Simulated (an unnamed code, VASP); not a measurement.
# Cross-check of SnSe between VASP and the unnamed code, part 2 of 2

Wanted: the spread between two codes on one cell, functional and k mesh. The cell is taken from a series of runs on this material, whose earlier steps may have relaxed, scaled, displaced or heated it; both programs get it as it stands.

VASP 6.6.1 and the unnamed code.

So far: The structure; VASP: relaxation of cell and atoms, PBE with D3(BJ).

## 3. The unnamed code: relaxation of cell and atoms, PBE with D3(BJ)

Level of this step: the unnamed code beside VASP: Kohn-Sham DFT, plane waves, PBE with D3(BJ) (unnamed code).

The unnamed code runs on its default PAW (the set named soft_2) files.

The same cell, functional, mesh and smearing now go to the unnamed code, which takes its cutoff from its data sets.

input.yaml

```yaml
crystal:
  lattice:
    - [11.37, 0.0, 0.0]
    - [0.0, 4.186, 0.0]
    - [0.0, 0.0, 4.439]
  atoms:
    - { symbol: Sn, position: [0.1187, 0.25, 0.0988] }
    - { symbol: Sn, position: [0.3813, 0.75, 0.5988] }
    - { symbol: Sn, position: [0.6187, 0.25, 0.4012] }
    - { symbol: Sn, position: [0.8813, 0.75, 0.9012] }
    - { symbol: Se, position: [0.8555, 0.25, 0.4828] }
    - { symbol: Se, position: [0.6445, 0.75, 0.9828] }
    - { symbol: Se, position: [0.3555, 0.25, 0.0172] }
    - { symbol: Se, position: [0.1445, 0.75, 0.5172] }
kpoints:
  mp_grid: { grid: [2, 6, 6] }
hamiltonian:
  xc: pbe
  dispersion: d3bj
scf:
  occupations: { method: gaussian, width: 0.02 }
output:
  forces: true
  stress: true
  eigenvalues: true
relax:
  adjacent_minimum: "off"
  f_tol: 0.005
  max_steps: 60
  cell: { stress_tol: 0.03 }
```

On the command line:

```
> dft run input.yaml --threads 8 --pin off --max-ram 16384MiB --backend cpu --events-out ev --progress --plain --runs-dir out
```

Numbers of over 12 decimals in the logs are rounded to 6 here.

Log:

```text
Engine: dft, aarch64-unknown-linux-gnu
Pseudopotentials: kind: paw
Pseudopotential: Sn, paw, valence charge 14, recommended cutoff 420 eV (normal), Sn.paw
Pseudopotential: Se, paw, valence charge 16, recommended cutoff 420 eV (normal), Se.paw
Functional definition: PBE
  parameter kappa = 0.804
  parameter beta = 0.066725
  exchange = pbe_x(kappa = kappa, mu = beta*pi^2/3)
  correlation = pbe_c(beta = beta)
Crystal: 8 atoms, lattice volume = 211.273 Å³
Basis set: ecut = 420 eV, 4127 PW (Γ), exchange–correlation on 160×60×60 points (8 copies of the dense FFT grid, shifted against one another)
Bands: 72, of which v1, the nominal top of the filled ones, is band 60 counted from 1 (59 counted from 0)
Symmetry: 8 space group operations
Space group: Pnma (ITA 62), of the structure as read, at distance tolerance 6.0e-5 Å
k-points: 32 of 72
Non-local potential: Sn, projectors of the file, l = 0: 2, l = 1: 2, l = 2: 2, l = 3: 2
Non-local potential: Se, projectors of the file, l = 0: 2, l = 1: 2, l = 2: 3, l = 3: 1
PAW form: soft (Blöchl's): semilocal exchange-correlation on the pseudo side does not see the compensation charge
PAW one-centre angular grid: Sn, 590 points (default); XC on 64 Gauss nodes
PAW one-centre angular grid: Se, 590 points (default); XC on 64 Gauss nodes
Initial density: superposition of atomic densities (neutral atoms: chi_scale 0, normalization atom), corrected by the library's trained network
Initial wavefunctions: pseudopotential atomic-orbital guess
Functional: x = pbe(κ = 0.804, μ = 0.219515), c = pbe(β = 0.066725)
SCF iter   1: F=—  HF=-45979.455974 eV  |F-HF|=—  |Δ(HF+E_count)|=         —  Δρ=1.33e-3  dr2=4.09e-3  ethr=1.77e-3  ⟨swp⟩=6.5  Hψ=8685  notcnv=0  defer=6
preconditioner: auto → Resta (q_TF=auto, 2.483 Å⁻¹)  ε∞=2.9  [insulator: Δε(μ)=0.576 eV  Ē_g=16.779 eV  σ=0.020 eV  W_gap=1.00  n_scr=56 (ndim 8)  ℏωp=22.8 eV  f_vac=0.001  D(μ)=0.00/eV (n_scr^D=0)  ε∞_Penn≈2.9]
SCF iter   2: F=—  HF=-45979.453226 eV  |F-HF|=—  |Δ(HF+E_count)|=   2.75e-3  Δρ=6.70e-4  dr2=8.24e-4  ethr=3.41e-6  ⟨swp⟩=2.2  Hψ=4764  notcnv=0  defer=184
SCF iter   3: F=—  HF=-45979.453560 eV  |F-HF|=—  |Δ(HF+E_count)|=   3.34e-4  Δρ=2.60e-4  dr2=9.68e-5  ethr=6.87e-7  ⟨swp⟩=2.0  Hψ=3396  notcnv=0  defer=184
SCF iter   4: F=—  HF=-45979.453723 eV  |F-HF|=—  |Δ(HF+E_count)|=   1.63e-4  Δρ=9.57e-5  dr2=1.45e-5  ethr=8.07e-8  ⟨swp⟩=2.0  Hψ=4036  notcnv=0  defer=184
SCF iter   5: F=—  HF=-45979.453732 eV  |F-HF|=—  |Δ(HF+E_count)|=   9.59e-6  Δρ=1.82e-5  dr2=7.14e-7  ethr=1.21e-8  ⟨swp⟩=2.0  Hψ=3396  notcnv=0  defer=184
SCF iter   6: F=-45979.453732 eV  HF=-45979.453732 eV  |F-HF|=9.63e-8  |Δ(HF+E_count)|=   1.14e-7  Δρ=7.48e-6  dr2=8.77e-8  ethr=8.33e-11  ⟨swp⟩=9.8  Hψ=11211  notcnv=0
SCF 1 converged in 6 iterations: F = -45979.453732 eV  dr2 = 8.77e-8
  greatest PAW one-centre occupation: 1.000 electrons in one spin orbital (limit 2), on the Se atom at site 6 (counted from 0), in its partial waves of l = 2
relax step   1: F+E_penalty+E_count = -45979.45373236 eV  Δ(F+E_penalty+E_count) = +0.000e0 eV  max|allowed force component| = 1.926e-1 eV/Å  Δτ_max = 0.0000 Å  P = +0.450 GPa  Ω = 211.273 Å³  (6 SCF iters, dr2 threshold 1.00e-7 eV, accepted)
[...]
relax step   7: F+E_penalty+E_count = -45979.48036214 eV  Δ(F+E_penalty+E_count) = -7.268e-5 eV  max|allowed force component| = 8.594e-4 eV/Å  Δτ_max = 0.0017 Å  P = +0.004 GPa  Ω = 210.875 Å³  energy of the carried Pulay correction = +6.972e-5 eV  (6 SCF iters, dr2 threshold 5.82e-9 eV, accepted)
[...]
relax step   8: F+E_penalty+E_count = -45979.48033742 eV  Δ(F+E_penalty+E_count) = +2.472e-5 eV  max|allowed force component| = 9.105e-4 eV/Å  Δτ_max = 0.0000 Å  P = +0.003 GPa  Ω = 210.875 Å³  stress off target by 5.56e-3 GPa  SCF on the basis re-selected at this cell (its energy is not comparable with the rows above)  (6 SCF iters)
basis re-selected at this cell: Δ(F+E_penalty+E_count) = +2.472e-5 eV, ΔP = -0.001 GPa vs the last step (what re-selecting the basis moved, of the pressure what is left beyond the Pulay correction that the steps carried, after the strain that the cell walked since its last selection, with what the two solves' SCF thresholds leave and, on support functions, any second-order correction that the steps lacked; it is no m [...]
dispersion: the relaxed geometry stands within reach of a switch of an atom's C6, across which e_disp changes (each atom's share, over what another start of this relaxation can change, counted as every distance, since the cell relaxes too: site 0 (Sn), some 0.03 eV, crossed with farther neighbours; site 1 (Sn), some 0.03 eV, crossed with farther neighbours; site 2 (Sn), some 0.03 eV, crossed with farther neighbours; site 3 (Sn), some 0.03 eV, crossed with farther neighbours; some 0.12 eV in sum): a start on the other side of the switch can end at another minimum, lower or higher, and the walk did not compare the two: [rest of the remark cut]
SCF converged after 6 iterations
Free energy (F): -45979.480337 eV
Harris-Foulkes:  -45979.480337 eV  (|F-HF|=1.46e-11)
Internal energy: -45979.480337 eV  (E = F + TS)
E sigma→0 (E₀):  -45979.480337 eV
Fermi energy:    9.458015 eV
--- Per-component energies (eV) ---
  E_band       = -1858.486502
  E_kinetic    = 1217.175548
  E_local      = -13124.244798  (includes V_loc(G=0)·N_el)
  E_nonlocal   = -2513.950115
  E_hartree    = 6935.095829
  E_xc         = -1950.645231
  E_vxc        = -780.214107  (∫ρ·V_xc dr)
  E_paw        = -24179.553172  (= ΣΔE_a)
  E_vpaw       = -527.442500  (= ΣTr[D̂ρ^β])
  E_aug_tail   = -0.002347  (compensation charges beyond the density's cutoff)
  E_ewald      = -12360.420046
  E_disp       = -2.936005  (pairwise vdW)
  E_smearing   = -0.000000  (= −TS)
  E_closure    = -0.000000  (closes the sum)
  Σ components = -45979.480337   (vs F -45979.480337, Δ=0.00e0)
--- Forces (eV/Å), atoms counted from 1 ---
  atom   1  Sn     0.00091050     0.00000000    -0.00027338
  atom   2  Sn    -0.00091050     0.00000000    -0.00027338
  atom   3  Sn     0.00091050     0.00000000     0.00027338
  atom   4  Sn    -0.00091050     0.00000000     0.00027338
  atom   5  Se    -0.00072271     0.00000000    -0.00006150
  atom   6  Se     0.00072271     0.00000000    -0.00006150
  atom   7  Se    -0.00072271     0.00000000     0.00006150
  atom   8  Se     0.00072271     0.00000000     0.00006150
  max |Σ_I F_I| component: 4.34e-19 eV/Å
--- Stress (GPa, compression-positive) ---
       -0.001446       0.000000       0.000000
        0.000000       0.005559       0.000000
        0.000000       0.000000       0.005521
  P = ⅓ Tr σ = 0.0032 GPa (0.032 kbar)
--- Band table (eV; the first three rows and the last of 32) ---
  k-point 0: bands = [... 56 lower, 7.5729, 7.8652, 8.5099, 8.6503, 9.7537, 12.2058, 12.3410, 12.3529, ... 8 higher]
  k-point 1: bands = [... 56 lower, 7.6546, 8.2488, 8.4015, 8.6661, 9.8326, 11.2949, 11.9379, 12.1653, ... 8 higher]
  k-point 2: bands = [... 56 lower, 7.9906, 8.4976, 8.7433, 9.2189, 10.0690, 10.4657, 10.7279, 10.8466, ... 8 higher]
  k-point 31: bands = [... 56 lower, 7.5985, 7.5985, 7.5985, 7.5985, 11.6244, 11.6244, 11.6244, 11.6244, ... 8 higher]
--- Relaxed structure (7 steps of the walk, 7 accepted, 1 SCFs on fresh bases) ---
  F+E_penalty+E_count = -45979.48033742 eV   max|allowed force component| = 9.105e-4 eV/Å   (the final SCF, on the basis selected at the relaxed cell)
  cell:  # Å, volume = 210.8752 Å³
    - [11.537896, 0.0, 0.0]
    - [0.0, 4.173724, 0.0]
    - [0.0, 0.0, 4.379002]
  atoms:
    - { symbol: Sn, position: [0.118668, 0.25, 0.092954] }
    - { symbol: Sn, position: [0.381332, 0.750000, 0.592954] }
    - { symbol: Sn, position: [0.618668, 0.25, 0.407046] }
    - { symbol: Sn, position: [0.881332, 0.750000, 0.907046] }
    - { symbol: Se, position: [0.856666, 0.25, 0.479149] }
    - { symbol: Se, position: [0.643334, 0.750000, 0.979149] }
    - { symbol: Se, position: [0.356666, 0.25, 0.020851] }
    - { symbol: Se, position: [0.143334, 0.750000, 0.520851] }
```

Elapsed: 39 s, on 8 threads of Arm Neoverse V2, shared host; peak memory 1.2 GiB.

In the SCF lines HF is the Harris–Foulkes energy and dr2 the Hartree energy of the density residual, in eV; the loop may stop once dr2 is under the threshold and the program's other checks hold. Hψ counts applications of the Hamiltonian.

## 4. Comparison

Known differences besides the potentials themselves: the data sets hold 120 valence electrons in the unnamed code (on its default PAW (the set named soft_2) files) and 80 in VASP; the cutoff is 420 eV in the unnamed code and 500 eV in VASP; the unnamed code adds a Pulay correction to the stress that steers its cell, VASP none. Total energies have different zeros and are not compared.

Both answers:

```csv
quantity,unnamed code,VASP,difference
volume (Å³),210.88,210.80,+0.03 %
"edge a after relaxation, in the typed setting (Å)",11.538,11.539,-0.01 %
"edge b after relaxation, in the typed setting (Å)",4.174,4.175,-0.03 %
"edge c after relaxation, in the typed setting (Å)",4.379,4.376,+0.08 %
```

## 5. Results

```json
{
  "difference in edge c after relaxation, in the typed setting (relaxation of cell and atoms, PBE with D3(BJ))": "0.078 %"
}
```

The difference in edge c after relaxation, in the typed setting is 0.078 % (relaxation of cell and atoms, PBE with D3(BJ)), within the 1.2 % picked in this series as the mark of a large difference, as far as the stopping tolerances let one tell. The data sets hold unlike numbers of valence electrons (120 in the unnamed code and 80 in VASP), so part of the differences may come from the potentials. 1 further pair of this series is not shown here. Such differences can come from data sets, numerical settings and the points named under the comparisons, not from the functional's error against experiment.

[Lines on the potential files, build, host, timing and source positions are cut from VASP's logs without a mark.]

[Logs are printed without paths, hosts, clocks, repeated set-up lines and the standing remarks that a program may print on its own settings, such as how far it seeks lower states.]

[Hosts, paths, dates, database ids (printed as entryN), source tags and the programs' standing remarks are cut or masked in the printed files.]

[VASP runs that did not converge can be left out without a line of their own.]
